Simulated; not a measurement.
Take a crystal in which Mg has been replaced by Zn on all its sites, with the cell rescaled by a rough guess (in some cases also distorted within its space group) and nothing relaxed:

```
CELL_PARAMETERS angstrom
3.06861 0.00000 0.00000
0.00000 3.06861 0.00000
0.00000 0.00000 3.06861
ATOMIC_POSITIONS crystal
Zn 0.50000 0.50000 0.50000
Ag 0.00000 0.00000 0.00000
```

These are results of DFT PBEsol, scalar-relativistic, plane waves, PAW, not measurements.

Settings: cutoff 420 eV, Γ-centred mesh 14×14×14 on the computed 2-atom cell, Gaussian smearing of 0.10 eV; no spin polarisation.

Task: What pressure does the cell carry?

Result: The pressure is 6.1 GPa (positive in compression), so the cell would expand.

Task: Is it a metal on this mesh?

Result: Yes, a band crosses the Fermi level.

Task: What is its energy against the elements in their standard states?

Result: -0.054 eV/atom at this unrelaxed geometry, with the elements in the same functional.

Time and hardware: 3 timed runs behind this took 0.83 to 6.8 s of wall time each, on 1 to 4 threads (processor not recorded). For example: PBEsol single point, 6.8 s on one thread. The program was a development build.
